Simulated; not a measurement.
Crystal: Na2Cl.

```xyz
6
Lattice="3.2158 -6.6319 0.0000 3.2158 6.6319 0.0000 0.0000 0.0000 4.0274" Properties=species:S:1:pos:R:3 pbc="T T T"
Cl    3.2158   -4.5183    0.0000
Cl    3.2158    4.5183    0.0000
Na    3.2158    2.6051    2.0137
Na    3.2158   -2.6051    2.0137
Na    0.0000    0.0000    2.0137
Na    3.2158    0.0000    0.0000
```

The cell comes from a database or a generator and needn't be the stable form of this composition.

```yaml
Program: an electronic-structure code
Task: single point
Functional: PBE
Potentials_or_basis: built-in PAW
Cutoff: "420 eV (not typed: the program's choice for these potentials)"
k_mesh: 5 × 5 × 7
Occupations: fermi-dirac, width 0.05 eV
Spin: no spin polarisation
```

On this cell: pressure 0.1 GPa; largest force 0.081 eV/Å; band gap on the k mesh none (metal or under the smearing width).

The same run follows on a disturbed copy (atoms moved at random, drawn with an rms of 0.05 Å):

```
CELL_PARAMETERS angstrom
3.21579 -6.63187 0.00000
3.21579 6.63187 0.00000
0.00000 0.00000 4.02738
ATOMIC_POSITIONS crystal
Cl 0.85068 0.17063 0.99640
Cl 0.16783 0.83770 0.00202
Na 0.30203 0.69829 0.49342
Na 0.69975 0.30644 0.50567
Na 0.99832 0.99143 0.50041
Na 0.50887 0.50077 0.99859
```

Problem. What does the disturbed cell give?

Solution. The energy (extrapolated to zero smearing) moves by +2.1 meV/atom; pressure 0.2 GPa; largest force 0.184 eV/Å; band gap on the k mesh none (metal or under the smearing width).

Forces in eV/Å, atoms in the order of the input:
```
Cl   0.005 -0.103  0.040
Cl   0.025  0.175 -0.050
Na  -0.017 -0.084  0.047
Na  -0.010 -0.115 -0.040
Na   0.022  0.048 -0.003
Na  -0.024  0.079  0.007
```

Stress tensor (GPa, compression positive):
```
 0.29  0.00  0.00
 0.00  0.17 -0.07
 0.00 -0.07  0.08
```

Cost: of two timed runs behind this (PBE single point; inputs of 6 atoms), the shorter took 10 s of wall time and the longer 31 s, on 2 threads of Intel Xeon at 2.5 GHz (Skylake/Cascade Lake). Launch command: `dft run input.yaml --threads 2 --pin off --max-ram 5120MiB --backend cpu --events-out ev --progress --plain --runs-dir out`. The hosts were shared, so the times are rough. The program was a development build.
